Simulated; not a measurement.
MnRh, DFT, PBE, PAW with the program's default frozen-core files, scalar-relativistic, run on 1 thread of AMD EPYC 9R45 (Zen 5) on a shared host.

The cell is the one relaxed in the Materials Project (mp-417), not relaxed further here; entries there can be hypothetical. The listed cell was then made from it by scaling, straining or moving an atom.

Command: `dft run input.yaml --threads 1 --pin off --max-ram 3072MiB --backend cpu --events-out ev --progress --plain --runs-dir out`

```yaml
crystal:
  lattice:
    - [3.0574667446, 0.0, 0.0]
    - [0.0, 3.0574667446, 0.0]
    - [0.0, 0.0, 3.0574667446]
  atoms:
    - { symbol: Mn, position: [0.0, 0.0, 0.0], spin: 4.0 }
    - { symbol: Rh, position: [0.5, 0.5, 0.5], spin: 1.0 }
magnetization:
  spin_polarized: true
kpoints:
  mp_grid: { grid: [11, 11, 11] }
scf:
  occupations: { method: fermi_dirac, width: 0.05 }
hamiltonian:
  xc: pbe
  pseudopotentials: { kind: paw }
output:
  forces: true
  stress: true
  eigenvalues: true
  efg: { contact_densities: true }
```

Problem. How large is the problem that the program sets up?

Solution. 56 irreducible k-points, 587 plane waves at Γ, 23 bands.

Problem. Estimate the wall time.

Solution. 4 s of wall time for 11 SCF iterations. Times on shared machines scatter by tens of per cent.

Problem. And the same cell and mesh by full-potential LAPW, asked for forces, stress, eigenvalues, on the same hardware?

Solution. 20 s.
